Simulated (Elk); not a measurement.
An Elk run on ScCu with settings drawn from a wide range, so not all are converged; totals and levels move with the basis, and no second program has checked them. Level of theory: DFT, AM05, all-electron APW+lo, Dirac cores, scalar-relativistic bands in Elk 11.2.3 with local patches. Elk's input is in atomic units.

Command: `OMP_NUM_THREADS=1 elk` The run took about 20 s on 1 thread of a shared machine.

```
tasks
  0
  110
  115
  21

xctype
  30

rgkmax
  8.5

gmaxvr
  12

lmaxapw
  9

lmaxo
  8

lmaxi
  3

nrmtscf
  1.5

nempty
  6

epspot
  1e-07

epsengy
  1e-05

maxscl
  60

swidth
  0.004

stype
  1

lradstp
  4

mixtype
  3

hmaxvr
  6

nxlo
  2

tforce
  .false.

sppath
  './'

avec
  6.12435317173 0.00000000000 0.00000000000
  0.00000000000 6.12435317173 0.00000000000
  0.00000000000 0.00000000000 6.12435317173

atoms
  2
  'Sc.in'
  1
  0.500000000000 0.500000000000 0.500000000000   0.000 0.000 0.000
  'Cu.in'
  1
  0.000000000000 0.000000000000 0.000000000000   0.000 0.000 0.000

ngridk
  8 8 8

plot1d
  8 30
  0.0000000000 0.0000000000 0.0000000000
  0.0000000000 0.5000000000 0.0000000000
  0.5000000000 0.5000000000 0.0000000000
  0.0000000000 0.0000000000 0.0000000000
  0.5000000000 0.5000000000 0.5000000000
  0.0000000000 0.5000000000 0.0000000000
  0.5000000000 0.5000000000 0.5000000000
  0.5000000000 0.5000000000 0.0000000000
```

Muffin-tin radii in the species files: Sc 2.16, Cu 2.16 bohr.

Structure from Materials Project entry mp-1169 (possibly hypothetical), not relaxed further.

INFO.OUT:

```
┌─────────────────────────┐
│ Elk code version 11.2.3 │
└─────────────────────────┘

All units are atomic (Hartree, Bohr, etc.)

┌─────────────────────────────────────────────────┐
│ Ground-state run starting from atomic densities │
└─────────────────────────────────────────────────┘

Lattice vectors :
   6.124353172       0.000000000       0.000000000
   0.000000000       6.124353172       0.000000000
   0.000000000       0.000000000       6.124353172

Reciprocal lattice vectors :
   1.025934516       0.000000000       0.000000000
   0.000000000       1.025934516       0.000000000
   0.000000000       0.000000000       1.025934516

Unit cell volume      :    229.7104123
Brillouin zone volume :    1.079838789

Muffin-tin inner radius fraction :   0.1000000000E-01

Nuclei treated as point charges

Species : 1 (Sc)
 parameters loaded from : Sc.in
 name : scandium
 nuclear charge    :   -21.00000000
 electronic charge :    21.00000000
 atomic mass :    81949.61073
 muffin-tin radius :    2.160000000
 number of radial points in muffin-tin :    749
 inner part over the whole radius :   0.9532967334E-02
 number on inner part of muffin-tin    :    529
 approximate nuclear radius :   0.6711386133E-04
 number of mesh points to nuclear radius :    258
 atomic positions (lattice), magnetic fields (Cartesian) :
  1 :   0.00000000  0.00000000  0.00000000    0.00000000  0.00000000  0.00000000

Species : 2 (Cu)
 parameters loaded from : Cu.in
 name : copper
 nuclear charge    :   -29.00000000
 electronic charge :    29.00000000
 atomic mass :    115837.2717
 muffin-tin radius :    2.160000000
 number of radial points in muffin-tin :    749
 inner part over the whole radius :   0.9902155737E-02
 number on inner part of muffin-tin    :    533
 approximate nuclear radius :   0.7406004541E-04
 number of mesh points to nuclear radius :    268
 atomic positions (lattice), magnetic fields (Cartesian) :
  1 :   0.50000000  0.50000000  0.50000000    0.00000000  0.00000000  0.00000000

Total number of atoms per unit cell :    2
Total muffin-tin volume :    84.42670858
 ratio of muffin-tin to unit cell volume :   0.3675354013

Spin treatment :
 spin-unpolarised

Number of Bravais lattice symmetries :   48
Number of crystal symmetries         :   48
Crystal has inversion symmetry
Real symmetric eigensolver will be used

k-point grid :      8     8     8
k-point offset :    0.000000000       0.000000000       0.000000000
k-point set is reduced with full crystal symmetry group
Total number of k-points :       35

Muffin-tin radius times maximum |G+k| :    8.500000000
 using average radius
Maximum |G+k| for APW functions       :    3.935185185
Maximum (1/2)|G+k|²                   :    7.742841221
Maximum |G| for potential and density :    12.00000000
Constant for pseudocharge density :    6
 order of it for each species :   13  13
 order of it for pair densities of each species (exact exchange by exxq0 0: 15) :   13  13
Radial integration step length :    4

G-vector grid sizes :     24    24    24
Number of G-vectors :     6667

Maximum angular momentum used for
 APW functions            :    9
 outer part of muffin-tin :    8
 inner part of muffin-tin :    3

Total nuclear charge    :   -50.00000000
Total core charge       :    22.00000000
Total valence charge    :    28.00000000
Total excess charge     :    0.000000000
Total electronic charge :    50.00000000

Effective Wigner radius, rₛ :    1.031273891

Number of empty states         :     12
Total number of valence states :     27
Total number of core states    :     22

Third-order local-orbitals added for an l without core states : T
Total number of local-orbitals :     72

Exchange-correlation functional :     30     0     0
 Armiento-Mattsson functional, Phys. Rev. B 72, 85108 (2005)
 gradient requirement :    1
 generalised gradient approximation (GGA)

Smearing type :    1
 Methfessel-Paxton order 1, Phys. Rev. B 40, 3616 (1989)
Smearing width :   0.4000000000E-02
Effective electronic temperature (K) :    1263.100099

Mixing type :    3
 Broyden mixing, J. Phys. A: Math. Gen. 17, L317 (1984)

Kohn-Sham potential initialised from atomic data

┌──────────────────────────────┐
│ Self-consistent loop started │
└──────────────────────────────┘

┌─────────────────┐
│ Loop number : 1 │
└─────────────────┘

Energies :
 Fermi                       :     0.22157637600669
 sum of occupied eigenvalues :     -1390.6589574912
 electron kinetic            :      2430.9374486877
 core electron kinetic       :      2208.1549349146
 Coulomb                     :     -4744.5261212128
 Coulomb potential           :     -3718.5852976431
 nuclear-nuclear             :     -376.70699666373
 electron-nuclear            :     -5026.8217217219
 Hartree                     :      659.00259717288
 Madelung                    :     -2885.2334723912
 xc potential                :     -103.01110853579
 exchange                    :     -97.046688928896
 correlation                 :     -3.8792483695619
 total energy                :     -2414.5146098235

Density of states at Fermi energy :    53.61735415
 (states/Hartree/unit cell)

Estimated indirect band gap :   0.1964437473E-02
 from k-point 9 to k-point 23
Estimated direct band gap   :   0.3259103360E-02
 at k-point 23

Charges :
 core                        :    22.00000000
 valence                     :    28.00000000
 interstitial                :    4.495233456
 muffin-tins (core leakage)
  species : 1 (Sc)
   atom 1                    :    19.15617432     ( -0.6890949731E-06)
  species : 2 (Cu)
   atom 1                    :    26.34859223     (  0.6845845349E-03)
 total in muffin-tins        :    45.50476654
 total calculated charge     :    49.99936372
 total charge                :    50.00000000
 error                       :   0.6362821721E-03

┌─────────────────┐
│ Loop number : 2 │
└─────────────────┘

Energies :
 Fermi                       :     0.21871213031982
 sum of occupied eigenvalues :     -1390.9223728109
 electron kinetic            :      2432.7450480852
 core electron kinetic       :      2207.9193076626
 Coulomb                     :     -4746.8629364244
 Coulomb potential           :     -3716.8499960867
 nuclear-nuclear             :     -376.70699666373
 electron-nuclear            :     -5033.2303617089
 Hartree                     :      663.07442194823
 Madelung                    :     -2888.4379383810
 xc potential                :     -106.81742480942
 exchange                    :     -97.250555238808
 correlation                 :     -3.8842224494916
 total energy                :     -2415.2526660275

Density of states at Fermi energy :    43.27432934
 (states/Hartree/unit cell)

Estimated indirect band gap :   0.2161466401E-02
 from k-point 23 to k-point 24
Estimated direct band gap   :   0.8122207890E-02
 at k-point 13

Charges :
 core                        :    22.00000000
 valence                     :    28.00000000
 interstitial                :    4.389244164
 muffin-tins (core leakage)
  species : 1 (Sc)
   atom 1                    :    19.04563933     ( -0.6890776998E-06)
  species : 2 (Cu)
   atom 1                    :    26.56511651     (  0.6775027811E-03)
 total in muffin-tins        :    45.61075584
 total calculated charge     :    49.99937184
 total charge                :    50.00000000
 error                       :   0.6281623850E-03

RMS change in Kohn-Sham potential (target) :    1.615720461     (  0.1000000000E-06)
Absolute change in total energy (target)   :   0.7380562040     (  0.1000000000E-04)

[... loops left out ...]

┌──────────────────┐
│ Loop number : 20 │
└──────────────────┘

Energies :
 Fermi                       :     0.28025803281934
 sum of occupied eigenvalues :     -1390.4156655497
 electron kinetic            :      2449.1906316438
 core electron kinetic       :      2208.2348729112
 Coulomb                     :     -4761.8551930473
 Coulomb potential           :     -3704.3171726641
 nuclear-nuclear             :     -376.70699666373
 electron-nuclear            :     -5075.7995130412
 Hartree                     :      690.65131665769
 Madelung                    :     -2909.6966067152
 xc potential                :     -135.28912452942
 exchange                    :     -98.694746433519
 correlation                 :     -3.9210233385771
 total energy                :     -2415.2803311756

Density of states at Fermi energy :    73.54932815
 (states/Hartree/unit cell)

Estimated indirect band gap :   0.1825885142E-02
 from k-point 3 to k-point 7
Estimated direct band gap   :   0.1193780500E-01
 at k-point 3

Charges :
 core                        :    22.00000000
 valence                     :    28.00000000
 interstitial                :    3.589444191
 muffin-tins (core leakage)
  species : 1 (Sc)
   atom 1                    :    18.71164861     ( -0.6901938470E-06)
  species : 2 (Cu)
   atom 1                    :    27.69890720     (  0.6026320347E-03)
 total in muffin-tins        :    46.41055581
 total calculated charge     :    49.99941008
 total charge                :    50.00000000
 error                       :   0.5899177151E-03

RMS change in Kohn-Sham potential (target) :   0.5163434042E-07 (  0.1000000000E-06)
Absolute change in total energy (target)   :   0.7352873126E-05 (  0.1000000000E-04)

Convergence targets achieved

┌──────────────────┐
│ Loop number : 21 │
└──────────────────┘

Energies :
 Fermi                       :     0.28025803853138
 sum of occupied eigenvalues :     -1390.4156649913
 electron kinetic            :      2449.1906316669
 core electron kinetic       :      2208.2348730090
 Coulomb                     :     -4761.8551926975
 Coulomb potential           :     -3704.3171729598
 nuclear-nuclear             :     -376.70699666373
 electron-nuclear            :     -5075.7995120001
 Hartree                     :      690.65131596631
 Madelung                    :     -2909.6966062176
 xc potential                :     -135.28912369841
 exchange                    :     -98.694746397623
 correlation                 :     -3.9210233376213
 total energy                :     -2415.2803307659

Density of states at Fermi energy :    73.54932627
 (states/Hartree/unit cell)

Estimated indirect band gap :   0.1825885071E-02
 from k-point 3 to k-point 7
Estimated direct band gap   :   0.1193780341E-01
 at k-point 3

Charges :
 core                        :    22.00000000
 valence                     :    28.00000000
 interstitial                :    3.589444224
 muffin-tins (core leakage)
  species : 1 (Sc)
   atom 1                    :    18.71164862     ( -0.6901929286E-06)
  species : 2 (Cu)
   atom 1                    :    27.69890716     (  0.6026320365E-03)
 total in muffin-tins        :    46.41055578
 total calculated charge     :    49.99941008
 total charge                :    50.00000000
 error                       :   0.5899177235E-03

┌──────────────────────────────┐
│ Self-consistent loop stopped │
└──────────────────────────────┘

Warning : core states of species 2 leak from the muffin-tin :   0.6026320365E-03

Wrote STATE.OUT
```

Elk prints its gap estimates for metals too, where they mean nothing.
